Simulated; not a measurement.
# A vibration from a frozen displacement in Al$_{2}$O$_{3}$

These are results of DFT r2SCAN, scalar-relativistic, plane waves, PAW, not measurements. The runs took a 500 eV cutoff, a Γ-centred 12×12×12 mesh and Gaussian smearing (0.05 eV). No spin polarisation. Energies are free energies at this smearing, counted from the undisturbed cell; pressure is positive in compression.

The undisturbed cell (as given, not relaxed at this level; it stands at 0.7 GPa; this form isn't the usual structure):

```
Al O
1.0
     1.50084    0.86651    5.76671
    -1.50084    0.86651    5.76671
     0.00000   -1.73302    5.76671
Al O
2 3
Direct
  0.80706 0.80706 0.80706
  0.30674 0.30674 0.30674
  0.97183 0.97183 0.97183
  0.41788 0.41788 0.41788
  0.19349 0.19349 0.19349
```

Every Al atom is moved by x along the Cartesian unit vector (1.000, 0.000, 0.000); the cell and all other atoms stay fixed. The cell's volume is 45.00 Å³; the moved atoms weigh 53.963 u together and the others 47.997 u. Some rows repeat others by symmetry and weren't run.

```
  x (Å)  ΔE (meV/cell) total force on the moved atoms along the move (eV/Å) pressure (GPa)
-0.2000         757.41                                                7.9646          8.2096
-0.1750         572.89                                                6.8083          6.4080
-0.1500         416.45                                                5.7167          4.8649
-0.1250         286.60                                                4.6802          3.5725
-0.1000         182.06                                                3.6896          2.5242
-0.0500          45.06                                                1.8085          1.1391
 0.0000           0.00                                                0.0000          0.6806
 0.0500          45.06                                               -1.8085          1.1391
 0.1000         182.06                                               -3.6896          2.5242
 0.1250         286.60                                               -4.6802          3.5725
 0.1500         416.45                                               -5.7167          4.8649
 0.1750         572.89                                               -6.8083          6.4080
 0.2000         757.41                                               -7.9646          8.2096
```

Question: What frequency belongs to this motion?

Answer: The force constant is k = −dF/dx = 36.170 eV/Å², from the parabola through x = -0.0500, 0 and 0.0500. In every cell the moved atoms swing against the rest, so the mass is μ = m₁m₂/(m₁ + m₂) = 25.403 u, and ν̃ = 521.5 cm⁻¹ × √(|k|/μ) = 622 cm⁻¹. The pattern needn't be a normal mode: ν̃² is then a weighted mean of the squared nonzero frequencies at the zone centre of this cell, taken without macroscopic field, so it lies between the lowest and the highest of them.

Question: How far does the harmonic law reach?

Answer: At x = -0.200 Å, kx²/2 = 723.40 meV against the computed 757.41 meV (+4.7 %): the well is still close to harmonic there.

Question: The pressure changes with x². What does that say about the frequency under compression?

Answer: With E = k(V)x²/2, k ∝ V^(−2γ) and x scaling with the cell as V^(1/3), P − P0 = −∂E/∂V = (2γ − 2/3) ΔE/V. At x = 0.1000 Å, V(P − P0) = 45.00 × 1.84354 / 160.2 eV = 517.76 meV and ΔE = 182.06 meV, so γ = 1/3 + V(P − P0)/(2ΔE) = 1.76. This is the Grüneisen parameter of the motion under uniform scaling of the cell: shrinking the cell evenly by 1 % in volume raises the frequency by about 1.76 %.

The sideways shift of the Al sublattice against oxygen meets a stiff restoring force, as expected for short, strongly polar Al–O bonds. The force grows slightly faster than the displacement throughout, so the well hardens. The probable reason is short-range Pauli repulsion, which rises steeply as each Al approaches some of its oxygen neighbours and outweighs the softening of the bonds that lengthen. The same repulsion accounts for the positive Grüneisen parameter: compression shortens the contacts and steepens the potential.

The equal energies at x and −x come from a mirror plane of the cell and don't mean that cubic anharmonicity is absent. Threefold symmetry makes the harmonic stiffness the same for every in-plane direction, but it permits a cubic term along the perpendicular in-plane direction, where the well can be lopsided. Nor does the positive curvature establish that this unusual polymorph is dynamically stable, since a soft mode could be hidden in the average or lie elsewhere in the Brillouin zone.

Time and hardware: 7 of the runs behind this (r2SCAN single point; inputs of 5 atoms) took 32 to 57 s of wall time each (median 56 s), on one thread of Arm Neoverse V2 or Intel Xeon 6975P-C (Granite Rapids). Launch command: `dft run input.yaml --threads 1 --pin off --max-ram 2560MiB --backend cpu --events-out ev --progress --plain --runs-dir out`. The hosts were shared with other jobs. The program was a development build.
